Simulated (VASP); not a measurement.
Here is a VASP 6.6.1 calculation.

Contents of INCAR:

```
PREC = Accurate
ENCUT = 600
EDIFF = 1E-7
ISMEAR = 1
SIGMA = 0.1
LREAL = F
LASPH = T
NELM = 80
ALGO = Normal
ISIF = 3
LWAVE = F
LCHARG = F
GGA = CA
IBRION = 2
NSW = 90
EDIFFG = -0.005
```

File KPOINTS:

```
Automatic mesh
0
Gamma
  12 12 7
```

POSCAR

```
BaSi2                                   
1.0
    4.0156753419      0.0000000000     -0.0000000000
   -2.0078376710      3.4776768594      0.0000000000
   -0.0000000000      0.0000000000      5.1731569791
  Ba              Si            
     1     2
Direct
     0.0000000000000000    0.0000000000000000    0.0000000000000000
     0.6666666699999979    0.3333333300000021    0.5565443059559725
     0.3333333300000021    0.6666666699999979    0.4434556940440277
```

Potentials or basis: VASP PAW LDA potentials, release 64 (Ba_sv, Si).

Launch:

```bash
$ cat potpaw_LDA.64/Ba_sv/POTCAR potpaw_LDA.64/Si/POTCAR > POTCAR
$ mpirun -np 1 vasp_std > vasp.out
```

Q: Estimate the band gap on the k mesh.

A: None (metal or under the smearing width).

Q: Estimate the relaxed volume.

A: 24.09 Å³/atom.

Forces on the atoms (eV/Å):
```
Ba   0.000  0.000  0.000
Si   0.000  0.000 -0.004
Si   0.000  0.000  0.004
```

Spin-orbit coupling is left out, which matters for the levels of Ba.

The LDA cell relaxation behind this (3 atoms in its input) needed 95 s of wall time on one MPI rank of AMD EPYC 9R45 (Zen 5). The host was shared, so the time is rough.
